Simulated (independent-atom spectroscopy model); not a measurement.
**Simulated characterisation of Li₂CuW₂O₈**

Density 6.884 g/cm³ (from a cell in the Crystallography Open Database); formula mass 573 g/mol; mass fractions Li 2.4 %, Cu 11.1 %, W 64.2 %, O 22.3 %.

**Photoelectron survey.** Simulated without chemical shifts from Dirac-Slater cross sections, dipole angular factors and TPP-2M paths; analyser transmission is flat. The TPP-2M gap parameter is set to 0, which shortens the paths if the solid is an insulator. Listed are full shells bound by more than 14 eV, with kinetic energy above 150 eV and area above 1 % of the strongest (a doublet is listed only if both partners pass the cuts on binding and kinetic energy, and then whole if its stronger partner passes 1 %); Auger lines and the 2s levels of N, O and F are left out, and shallow levels are bands in real solids.

Conditions: photon energy 1486.7 eV, 90° between source and analyser.

| binding energy (eV) | assignment | relative intensity |
| --- | --- | --- |
| 31.4 | W 4f7/2 | 53.9 |
| 33.6 | W 4f5/2 | 42.5 |
| 36.8 | W 5p3/2 | 8.9 |
| 45.3 | W 5p1/2 | 4.0 |
| 75.1 | Cu 3p3/2 | 8.7 |
| 75.6 | W 5s | 4.3 |
| 77.3 | Cu 3p1/2 | 4.5 |
| 122.5 | Cu 3s | 5.4 |
| 243.5 | W 4d5/2 | 88.8 |
| 255.9 | W 4d3/2 | 60.2 |
| 423.6 | W 4p3/2 | 44.5 |
| 490.4 | W 4p1/2 | 17.2 |
| 532.0 | O 1s | 100.0 |
| 594.1 | W 4s | 14.8 |
| 932.7 | Cu 2p3/2 | 43.7 |
| 952.3 | Cu 2p1/2 | 21.9 |
| 1096.7 | Cu 2s | 12.8 |

**Core-loss edges.** Simulated for a thin specimen: atoms × partial cross section (first Born approximation, Dirac-Hartree-Slater continuum), single scattering, no white lines or giant resonances. Listed are K, p, d and f edges from 35 to 3200 eV; where a pair is split by more than 0.35 of the window only the lower edge is given, and overlap of windows is ignored.

Conditions: 80 keV beam, collection semi-angle 50 mrad, window 100 eV.

| edge (eV) | assignment | relative intensity | cross section (b) |
| --- | --- | --- | --- |
| 37 | W O2,3 | 100.0 | 301000 |
| 55 | Li K | 43.6 | 131000 |
| 75 | Cu M2,3 | 9.9 | 59700 |
| 244 | W N4,5 | 3.5 | 10500 |
| 424 | W N3 | 0.80 | 2410 |
| 532 | O K | 4.3 | 3210 |
| 933 | Cu L2,3 | 0.53 | 3220 |
| 1809 | W M5 | 0.20 | 599 |
| 2281 | W M3 | 0.043 | 129 |

**X-ray optical constants.** Computed refractive index n = 1 − δ + iβ (Henke tables, independent atoms, no near-edge structure). The attenuation length counts photoabsorption alone, and no critical angle is given where β exceeds 0.3 δ.

```
hν (eV)          δ          β  attenuation length (μm)  critical angle (°)
   68.6  8.572e-02  6.682e-02                   0.0215                   –
    218  1.092e-02  5.885e-03                   0.0769                   –
    237  9.470e-03  5.074e-03                   0.0821                   –
  676.8  1.771e-03  8.296e-04                    0.176                   –
 1253.6  6.040e-04  1.599e-04                    0.492                1.99
 1486.7  4.252e-04  9.077e-05                    0.731                1.67
 6930.3  2.471e-05  1.637e-06                     8.70               0.403
```

The total electron density is 1.79 per Å³.

**Electron mean free paths.** Calculated: TPP-2M for λ, Dirac partial waves of free atoms for elastic scattering, and the effective attenuation length L = λ(1 − 0.738 ω), ω being the single-scattering albedo. The TPP-2M gap parameter is set to 0, which shortens the paths if the solid is an insulator. Both formulas are extrapolated above 2 keV.

TPP-2M valence count per formula unit: 73; free-electron plasmon energy 27.0 eV.

```tsv
energy (eV)	inelastic λ (nm)	elastic (nm)	transport (nm)	albedo	attenuation length (nm)
100	0.476	0.276	0.758	0.386	0.340
200	0.610	0.415	1.51	0.287	0.481
300	0.762	0.540	2.12	0.264	0.614
857	1.55	1.04	5.38	0.224	1.30
1200	2.00	1.29	7.75	0.205	1.70
1400	2.25	1.42	9.23	0.196	1.92
3000	4.11	2.31	24.1	0.146	3.67
6060	7.34	3.70	64.5	0.102	6.78
```
